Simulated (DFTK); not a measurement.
## ScF3 under changes of volume

One of the cells (16.150 Å³/atom); the others are scaled copies at fixed shape and fractional positions:

```
Sc F
1.0
     4.01245    0.00000    0.00000
     0.00000    4.01245    0.00000
     0.00000    0.00000    4.01245
Sc F
1 3
Direct
  0.00000 0.00000 0.00000
  0.00000 0.00000 0.50000
  0.00000 0.50000 0.00000
  0.50000 0.00000 0.00000
```

* Program: DFTK 0.8.2
* Functional: PBEsol
* Potentials or basis: dojo.nc.sr.pbesol.v0_4_1.standard.upf (PBEsol)
* Cutoff: 1143 eV
* k mesh: 7 × 7 × 7
* Occupations: fermi-dirac, width 0.05 eV
* Spin: no spin polarisation

| volume (Å³/atom) | energy over the lowest point (meV/atom) | pressure (GPa) | gap on the mesh (eV) |
| --- | --- | --- | --- |
| 15.181 | 21.93 | 7.3 | 6.66 |
| 15.504 | 9.87 | 4.7 | 6.56 |
| 15.827 | 2.73 | 2.4 | 6.45 |
| 16.150 | 0.00 | 0.3 | 6.35 |
| 16.473 | 1.23 | -1.5 | 6.24 |
| 16.796 | ? | ? | ? |
| 17.119 | 14.00 | -4.7 | 6.04 |

What does the run at 16.796 Å³/atom give?

Energy over the lowest point 6.02 meV/atom; pressure -3.2 GPa; gap on the mesh 6.14 eV.

Worked out: A Birch-Murnaghan fit of order 3 (a polynomial in V^(-2/3)) to the other rows has its minimum at 16.21 Å³/atom with B0 = V·E''(V) = 97 GPa and B' = 4.4. It gives 6.02 meV/atom at 16.796 Å³/atom, against the run's 6.02, and -dE/dV = -3.2 GPa, against -3.2. A straight line through the other rows of the gap, of slope -5.19 eV per unit of ln V, gives 6.14 eV, against the run's 6.14.

Energies are extrapolated to zero smearing.

Caveats: an odd mesh through Γ misses points on the zone boundary, where band edges often lie.

Time and hardware: 7 timed runs behind this (PBEsol single point; inputs of 4 atoms) took 3.1 to 3.8 min of wall time each (median 3.6 min), on one thread of AMD EPYC (Zen 3). Launch command: `julia --threads=1 run.jl`. The hosts were shared, so the times are rough.
